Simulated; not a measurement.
Input and command of a plane-wave DFT calculation:

```yaml
crystal:
  lattice:
    - [2.8220914054, 0.0, 0.0]
    - [0.0, 4.0767651252, 0.0]
    - [0.0, 0.0, 23.4662742163]
  atoms:
    - { symbol: Ti, position: [0.0, 0.0, 0.3196076178] }
    - { symbol: Al, position: [0.5, 0.5, 0.3797384118] }
    - { symbol: Ti, position: [0.0, 0.0, 0.4398692059] }
    - { symbol: Al, position: [0.5, 0.5, 0.5] }
    - { symbol: Ti, position: [0.0, 0.0, 0.5601307941] }
    - { symbol: Al, position: [0.5, 0.5, 0.6202615882] }
    - { symbol: Ti, position: [0.0, 0.0, 0.6803923822] }
basis:
  ecutwfc: 420
kpoints:
  mp_grid: { grid: [12, 9, 1] }
hamiltonian:
  xc: pbe
scf:
  occupations: { method: methfessel_paxton, width: 0.2 }
output:
  forces: true
  stress: true
  eigenvalues: true
efield:
  axis: 3
  dipole_correction: true
  ramp_width: 0.04
```

```bash
dft run input.yaml --threads 1 --pin off --max-ram 2560MiB --backend cpu --events-out ev --progress --plain --runs-dir out
```

Processor: Arm Neoverse V1, 1 thread, on a host shared with other jobs.

Estimate time, memory and problem size.

About 33 s on 1 thread of Arm Neoverse V1, with other jobs on the host, peak memory 0.55 GiB. It solves 36 bands at 35 k points (the mesh reduced by symmetry) with about 5307 plane waves, in 9 SCF iterations.
